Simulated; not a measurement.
# CdS (Greenockite) (P6_3mc): a series of runs

The runs below take CdS (Greenockite) through density of states, projected density of states, single point, equation of state, with PBE-LYP, PBE+D3(BJ), B88-PBE.

Program: an electronic-structure code. These are calculated values, not measurements. Logs are shortened: lines on timing, memory, paths and dates and some standing lists are left out, and cuts for length are marked.

**What was measured.**

From “Isotope dependence of band-gap energy”, 2008, arxiv:0807.2152, for a bulk crystal of CdS: band gap 2.5809 ± 0.0002 eV.

How close the calculation comes is told below.

**1. The structure**

Symmetry: P6_3mc, No. 186, hexagonal system. The conventional cell has a = 4.150 Å, b = 4.150 Å, c = 6.737 Å, α = 90.00°, β = 90.00°, γ = 120.00°. Cd (site symmetry 3m) has 4 S at 2.53 to 2.54 Å as nearest neighbours. S (site symmetry 3m) has 4 Cd at 2.53 to 2.54 Å as nearest neighbours.

**2. Density of states, PBE-LYP, non-collinear spin, ferromagnetic start**

input.yaml reads:

```yaml
crystal:
  lattice:
    - [4.15, 0.0, 0.0]
    - [-2.075, 3.5940054257, 0.0]
    - [0.0, 0.0, 6.737]
  atoms:
    - { symbol: Cd, position: [0.6666666667, 0.3333333333, 0.5], spin: 0.501, spin_axis: [0.57735, 0.57735, 0.57735] }
    - { symbol: Cd, position: [0.3333333333, 0.6666666667, 0.0], spin: 0.501, spin_axis: [0.57735, 0.57735, 0.57735] }
    - { symbol: S, position: [0.6666666667, 0.3333333333, 0.875] }
    - { symbol: S, position: [0.3333333333, 0.6666666667, 0.375] }
kpoints:
  mp_grid: { grid: [5, 5, 3] }
scf:
  occupations: { method: methfessel_paxton, width: 0.15 }
hamiltonian:
  xc: { exchange: pbe, correlation: lyp }
  pseudopotentials:
    kind: all_electron
    lapw: { basis_error: 0.0005 }
    nuclear_model: point
magnetization:
  noncollinear: true
output:
  forces: true
  stress: true
  eigenvalues: true
  dos: { projected: false, de: 0.1, e_range: [-14, 10] }
```

Potentials or basis: all-electron LAPW, point nuclei.

Run with:

```console
$ dft run input.yaml --threads 2 --pin off --max-ram 6144MiB --backend cpu --events-out ev --progress --plain --runs-dir out
```

What it wrote:

```text
Warning: RAYON_NUM_THREADS=2 ignored (pool sized by the plan → 2); use --threads N
LAPW: plane waves up to 8.370 Å⁻¹, error target 5.0e-4 eV per atom; small_component_spin mean_spin; S in spheres of 1.102 Å, 14 of its electrons in bands, Dirac shells []; Cd in spheres of 1.425 Å, 20 of its electrons in bands, Dirac shells [] (how accurate: hamiltonian.pseudopotentials.lapw.basis_error, Limitations)
Engine: dft, aarch64-unknown-linux-gnu
Pseudopotentials: kind: all_electron
Pseudopotential: Cd, LAPW, valence charge 20, lapw/all_electron/scalar/Cd, Koelling and Harmon's equation, point nucleus
Pseudopotential: S, LAPW, valence charge 14, lapw/all_electron/scalar/S, Koelling and Harmon's equation, point nucleus
Functional definition: unnamed
  exchange = pbe_x
  correlation = lyp_c
this run first makes a single point of its starting geometry on two collinear spin channels, or without spin where it has no moments, for its own SCFs to start from. `scf.lower_state_search: off` leaves that single point out
Crystal: 4 atoms, lattice volume = 100.483 Å³
Basis set: ecut = 266.9423428109938 eV, 989 PW (Γ), exchange–correlation at level 2
Bands: 42, of which v1, the nominal top of the filled ones, is band 34 counted from 1 (33 counted from 0)
Symmetry: 12 space group operations
Space group: P63mc (ITA 186), of the structure as read, at distance tolerance 4.6e-5 Å
Magnetic group: BNS 186.203 (UNI 1433), of the structure as read, at distance tolerance 4.6e-5 Å
k-points: 10 of 75 (time reversal used)
Non-local potential: Cd, projectors of the file, none
Non-local potential: S, projectors of the file, none
Initial density: superposition of atomic densities (chi_scale 0.1, normalization cell, long waves kept (reshape's long-wave potential 0.00 eV rms))
Starting moments: Σ|m| = 1.002 μB on 2 of 4 sites
Initial wavefunctions: plane waves of lowest kinetic energy (no species holds an atomic orbital)
Functional: x = pbe(κ = 0.804, μ = 0.2195149727645171), c = lyp
iter 1 solved again at ethr=5.22e-3 eV; its pass at ethr=1.00e-1 eV (dr2=3.55e0 eV) is discarded
SCF iter   1: F=—  HF=-326202.925248 eV  |F-HF|=—  |Δ(HF+E_count)|=         —  Δρ=2.53e-2 (↑2.53e-2 ↓1.93e-2)  dr2=3.55e0  dr2_m=6.97e-2  M=0.000 μB ∫|m|=0.050 μB  β_m=0.30  ethr=5.22e-3  ⟨swp⟩=2.0  Hψ=5696  notcnv=0
preconditioner: auto → Resta (q_TF=auto, 2.556 Å⁻¹)  ε∞=4.4  [insulator: Δε(μ)=1.807 eV  Ē_g=12.041 eV  σ=0.150 eV  W_gap=1.00  n_scr=22 (ndim 8)  ℏωp=22.2 eV  f_vac=0.130  D(μ)=-0.00/eV (n_scr^D=0)  ε∞_Penn≈4.4]
spin=Collinear: Resta preconditioning applied to the charge; magnetization (m = ρ↑ − ρ↓) channel mixes plain (no charge-response kernel on spin).
SCF iter   2: F=—  HF=-326202.062707 eV  |F-HF|=—  |Δ(HF+E_count)|=   8.63e-1  S|Δr|=    0.00e0  Δρ=1.62e-2 (↑1.62e-2 ↓1.22e-2)  dr2=1.40e0  dr2_m=3.48e-2  M=-0.000 μB ∫|m|=0.037 μB  β_m=0.30  ethr=5.22e-3  ⟨swp⟩=2.0  Hψ=2450  notcnv=0
SCF iter   3: F=—  HF=-326201.688775 eV  |F-HF|=—  |Δ(HF+E_count)|=   3.74e-1  S|Δr|=    0.00e0  Δρ=7.41e-3 (↑7.41e-3 ↓5.77e-3)  dr2=1.77e-1  dr2_m=1.74e-2  M=-0.000 μB ∫|m|=0.028 μB  β_m=0.30  ethr=2.06e-3  ⟨swp⟩=2.0  Hψ=2456  notcnv=0
SCF iter   4: F=—  HF=-326201.673315 eV  |F-HF|=—  |Δ(HF+E_count)|=   1.55e-2  S|Δr|=    0.00e0  Δρ=3.77e-3 (↑3.77e-3 ↓3.40e-3)  dr2=1.88e-2  dr2_m=8.70e-3  M=-0.000 μB ∫|m|=0.021 μB  β_m=0.30  ethr=2.60e-4  ⟨swp⟩=2.0  Hψ=2299  notcnv=0
iter 5 solved again at ethr=1.72e-6 eV; its pass at ethr=2.76e-5 eV (dr2=1.17e-3 eV) is discarded
SCF iter   5: F=—  HF=-326201.679356 eV  |F-HF|=—  |Δ(HF+E_count)|=         —  Δρ=2.40e-3 (↑2.06e-3 ↓2.40e-3)  dr2=1.17e-3  dr2_m=4.36e-3  M=-0.000 μB ∫|m|=0.015 μB  β_m=0.30  ethr=1.72e-6  ⟨swp⟩=2.0  Hψ=3996  notcnv=0
the basis was enlarged: its passes take 2.3 MiB over the memory plan, 2 of 2 planned eigensolver slots
[... 20 lines left out ...]
SCF iter   1: F=—  HF=-326201.683621 eV  |F-HF|=—  |Δ(HF+E_count)|=         —  Δρ=2.58e-7  dr2=9.86e-11  dr2_m=3.26e-12  ethr=1.60e-8  |M|=9.31e-10 ∫|m|=3.41e-6 μB  β_m=0.30  ⟨swp⟩=5.8  Hψ=7617  notcnv=0
the basis was enlarged: its passes take 5.8 MiB over the memory plan, 2 of 2 planned eigensolver slots
preconditioner: auto → Resta (q_TF=auto, 2.556 Å⁻¹)  ε∞=4.4  [insulator: Δε(μ)=1.130 eV  Ē_g=11.999 eV  σ=0.150 eV  W_gap=1.00  n_scr=22 (ndim 8)  ℏωp=22.2 eV  f_vac=0.198  D(μ)=-0.00/eV (n_scr^D=0)  ε∞_Penn≈4.4]
spin=Noncollinear: Resta preconditioning applied to the charge; magnetization (m_x, m_y, m_z) channels mix plain (no charge-response kernel on spin).
SCF iter   2: F=-326201.683621 eV  HF=-326201.683621 eV  |F-HF|=4.07e-10  |Δ(HF+E_count)|=   5.19e-8  S|Δr|=    0.00e0  Δρ=2.16e-7  dr2=6.65e-11  dr2_m=1.92e-12  ethr=1.32e-11 (applied; sched 1.00e-12)  |M|=5.99e-11 ∫|m|=2.77e-6 μB  ⟨swp⟩=4.1  Hψ=2922  notcnv=0
SCF 2 converged in 2 iterations: F = -326201.683621 eV  dr2 = 6.65e-11
WARN: the starting moments were not kept: the SCF closed with an absolute magnetisation of 2.7e-6 μB, where they sum to 1.002 μB in size (2 sites). That is at most 0.1 of that sum. Measured as dr2_m measures the in/out step, that magnetisation stands 2.4e-13 eV from none, at or under the dr2_threshold of 1.0e-7 eV: it is no larger than a step whose dr2_m would equal this threshold. The system may hold no moment; this SCF shows only that its start led to no more than that. This SCF took its magnetisation from a saved state (the deck's checkpoint.read, a session's seed or a resume), or from the single point or search that the run made first, and not from the starting moments. Where the run's atoms have moved since that state, how it is taken is a key of its own (checkpoint.density_extrapolation: follow_atoms, where typed, takes the whole of its magnetisation to them with its atoms, but for some exceptions; the density_extrapolation keyword of a session's seed is the same key). To be rid of a resumed run's state, run its deck in a fresh run directory. To be rid of the state of a single point that the run made first, give starting moments in the input or, where a deck that gives them still makes one, type scf.lower_state_search: off. To try another start, run it without that state.
SCF converged after 2 iterations
Stability not checked: this state was not tested for a lower state beside it, because cold or Methfessel-Paxton smearing, or corrected tetrahedra, fill the levels in a way that the test cannot read (fill_not_monotonic; see scf.lower_state_search)
Magnetization: |M| = 0.0000 μB,  M = (-0.0000, -0.0000, -0.0000) μB
Absolute magnetization: 0.0000 μB (∫|m|)
Moment direction: held on its axis by an average over the rotations of spin about it
  site 0: m = (-0.0000, -0.0000, -0.0000) μB, |m| = 0.0000 μB  (R = 1.42 Å)
  site 1: m = (-0.0000, -0.0000, -0.0000) μB, |m| = 0.0000 μB  (R = 1.42 Å)
  site 2: m = (+0.0000, +0.0000, +0.0000) μB, |m| = 0.0000 μB  (R = 1.10 Å)
  site 3: m = (+0.0000, +0.0000, +0.0000) μB, |m| = 0.0000 μB  (R = 1.10 Å)
Free energy (F): -326201.683621 eV
Harris-Foulkes:  -326201.683621 eV  (|F-HF|=4.07e-10)
Internal energy: -326201.683621 eV  (E = F + TS)
E sigma→0 (E₀):  -326201.683621 eV
Entropy (-TS):   0.000000 eV (0.000 meV/atom)
Fermi energy:    8.542703 eV
Step filling:    the computed levels leave a gap of 1.1297 eV = 7.5 smearing widths at the electron count; against every level under it full and every level over it empty, smearing changes F+E_penalty+E_count by +1.06e-6 meV and its σ→0 estimate by -6.71e-6 meV
--- Per-component energies (eV) ---
  E_band       = -3437.347016
  E_kinetic    = 340828.738737
  E_xc         = -9812.652303
  E_electrostatic = -657217.770054  (all electrons and nuclei)
  E_smearing   = 0.000000  (= −TS)
  E_closure    = 0.000000  (closes the sum)
  E_atoms      = -326191.007478  (free atoms, spherical and without spin; not in F)
  Σ components = -326201.683621   (vs F -326201.683621, Δ=0.00e0)
  Basis errors (estimates in eV, not in F): energy 3.2e-4 per atom: plane waves 2.9e-4 (1.8e-4 summed), levels above the bands 0.0e0, relativity 2.7e-8, radial functions 2.1e-5, core shells 2.4e-7; eigenvalues (radial functions only) 5.5e-7; not estimated: angular momenta, meshes, grids; target (lapw.basis_error) 5.0e-4; muffin-tin radii S 1.102 Å, Cd 1.425 Å
--- Forces (eV/Å), atoms counted from 1 ---
  atom   1  Cd     0.00000000     0.00000000    -0.06300398
  atom   2  Cd     0.00000000    -0.00000000    -0.06300398
  atom   3  S     -0.00000000     0.00000000     0.06300319
  atom   4  S      0.00000000    -0.00000000     0.06300319
  max |Σ_I F_I| component: 1.58e-6 eV/Å
--- Stress (GPa, compression-positive) ---
        5.094756       0.000000       0.000000
        0.000000       5.094756      -0.000000
        0.000000       0.000000       5.867181
  P = ⅓ Tr σ = 5.3522 GPa (53.522 kbar)
--- Band table (eV; the first three rows and the last of 10) ---
  k-point 0: bands = ["-196.3063", "-196.3063", "-196.3063", "-196.3063", "-141.2258", "-141.2258", "-141.2258", "-141.2258", "-141.2240", "-141.2240", "-141.2240", "-141.2240", "-141.2240", "-141.2240", "-141.2240", "-141.2240", "-93.3313", "-93.3313", "-93.3313", "-93.3313", "-54.3896", "-54.3896", "-54.3894", "-54.3894", "-54.3894", "-54.3894", "-54.3893", "-54.3893", "-54.3893", "-54.3893", "-54.3891", "-54.3891", "-4.3289", "-4.3289", "-3.9087", "-3.9087", "0.2664", "0.2664", "0.2884", "0.2884", "0.2884", "0.2884", "0.3732", "0.3732", "0.3732", "0.3732", "0.6766", "0.6766", "0.6766", "0.6766", "0.7646", "0.7646", "0.7646", "0.7646", "1.0967", "1.0967", "3.6654", "3.6654", "7.2218", "7.2218", "7.2218", "7.2218", "7.9256", "7.9256", "7.9702", "7.9702", "7.9702", "7.9702", "9.0998", "9.0998", "10.7183", "10.7183", "14.4244", "14.4244", "14.4244", "14.4244", "14.7643", "14.7643", "15.5395", "15.5395", "15.5395", "15.5395"]
  k-point 1: bands = ["-196.3063", "-196.3063", "-196.3063", "-196.3063", "-141.2258", "-141.2258", "-141.2258", "-141.2258", "-141.2240", "-141.2240", "-141.2240", "-141.2240", "-141.2240", "-141.2240", "-141.2240", "-141.2240", "-93.3313", "-93.3313", "-93.3313", "-93.3313", "-54.3895", "-54.3895", "-54.3894", "-54.3894", "-54.3894", "-54.3894", "-54.3893", "-54.3893", "-54.3893", "-54.3893", "-54.3892", "-54.3892", "-4.2212", "-4.2212", "-4.0101", "-4.0101", "0.3047", "0.3047", "0.3047", "0.3047", "0.3469", "0.3469", "0.3469", "0.3469", "0.3537", "0.3537", "0.7029", "0.7029", "0.7029", "0.7029", "0.7103", "0.7103", "0.7469", "0.7469", "0.7469", "0.7469", "4.6395", "4.6395", "6.4606", "6.4606", "7.3992", "7.3992", "7.3992", "7.3992", "7.7728", "7.7728", "7.7728", "7.7728", "10.3325", "10.3325", "10.8167", "10.8167", "14.1297", "14.1297", "14.5699", "14.5699", "14.5699", "14.5699", "14.7100", "14.7100", "15.0945", "15.0945"]
  k-point 2: bands = ["-196.3063", "-196.3063", "-196.3063", "-196.3063", "-141.2258", "-141.2258", "-141.2258", "-141.2258", "-141.2240", "-141.2240", "-141.2240", "-141.2240", "-141.2240", "-141.2240", "-141.2240", "-141.2240", "-93.3313", "-93.3313", "-93.3313", "-93.3313", "-54.3896", "-54.3896", "-54.3895", "-54.3895", "-54.3895", "-54.3895", "-54.3895", "-54.3895", "-54.3893", "-54.3893", "-54.3891", "-54.3891", "-4.2015", "-4.2015", "-3.8560", "-3.8560", "0.3116", "0.3116", "0.3352", "0.3352", "0.3857", "0.3857", "0.4396", "0.4396", "0.4445", "0.4445", "0.6504", "0.6504", "0.6823", "0.6823", "0.7216", "0.7216", "0.7754", "0.7754", "1.1806", "1.1806", "3.9055", "3.9055", "5.9949", "5.9949", "6.4748", "6.4748", "6.8078", "6.8078", "7.6409", "7.6409", "7.7210", "7.7210", "10.5157", "10.5157", "11.7540", "11.7540", "13.5882", "13.5882", "14.6267", "14.6267", "14.8683", "14.8683", "15.3962", "15.3962", "15.6215", "15.6215"]
  k-point 9: bands = ["-196.3063", "-196.3063", "-196.3063", "-196.3063", "-141.2258", "-141.2258", "-141.2258", "-141.2258", "-141.2240", "-141.2240", "-141.2240", "-141.2240", "-141.2240", "-141.2240", "-141.2240", "-141.2240", "-93.3313", "-93.3313", "-93.3313", "-93.3313", "-54.3898", "-54.3898", "-54.3898", "-54.3898", "-54.3896", "-54.3896", "-54.3895", "-54.3895", "-54.3893", "-54.3893", "-54.3892", "-54.3892", "-3.8510", "-3.8510", "-3.8102", "-3.8102", "0.4095", "0.4095", "0.4331", "0.4331", "0.4758", "0.4758", "0.5337", "0.5337", "0.6419", "0.6419", "0.6737", "0.6737", "0.7234", "0.7234", "0.7385", "0.7385", "1.1601", "1.1601", "1.2258", "1.2258", "3.9414", "3.9414", "4.1533", "4.1533", "5.5965", "5.5965", "6.2669", "6.2669", "6.4814", "6.4814", "6.8886", "6.8886", "11.9627", "11.9627", "12.5238", "12.5238", "13.7108", "13.7108", "13.7489", "13.7489", "14.4882", "14.4882", "15.3720", "15.3720", "16.6359", "16.6359"]
```

Wall time 63 s (2 threads of Arm Neoverse V2, shared host); peak memory 0.79 GiB.

Results:

| Quantity | Value |
| --- | --- |
| Free energy | -326201.6836 eV |
| Pressure | 5.4 GPa |
| Largest force | 0.063 eV/Å |
| Band gap on the k mesh | 1.13 eV, direct |
| Net moment | 0.00 μB per cell |
| Absolute moment | 0.00 μB per cell |

Forces in eV/Å, atoms in the order of the input:
```
Cd   0.000  0.000 -0.063
Cd   0.000  0.000 -0.063
S    0.000  0.000  0.063
S    0.000  0.000  0.063
```

Stress tensor (GPa, compression positive):
```
5.09 0.00 0.00
0.00 5.09 0.00
0.00 0.00 5.87
```

Levels at points of the mesh, in eV from the valence-band top:
```tsv
k point	band 64	band 65	band 66	band 67	band 68	band 69	band 70	band 71	band 72	band 73
(0.00, 0.00, 0.00)	-0.04	0.00	0.00	0.00	0.00	1.13	1.13	2.75	2.75	6.45
```

States per cell in windows of 1 eV (zero at the valence-band top; states under -8 eV left out):
| from (eV) | total |
| --- | --- |
| -8.0 | 17.74 |
| -7.0 | 2.26 |
| -6.0 | 0.00 |
| -5.0 | 0.36 |
| -4.0 | 2.86 |
| -3.0 | 1.80 |
| -2.0 | 4.49 |
| -1.0 | 2.50 |
| 0.0 | 0.00 |
| 1.0 | 0.02 |
| 2.0 | 0.28 |
| 3.0 | 2.11 |
| 4.0 | 1.61 |
| 5.0 | 3.32 |
| 6.0 | 2.14 |
| 7.0 | 3.51 |

Moments on the atoms (μB; x, y, z):
```
Cd  0.00 0.00 0.00
Cd  0.00 0.00 0.00
S   0.00 0.00 0.00
S   0.00 0.00 0.00
```

Caveat: the program listed the state as in doubt; the starting moments weren't kept.

[end of part 1 of 2]
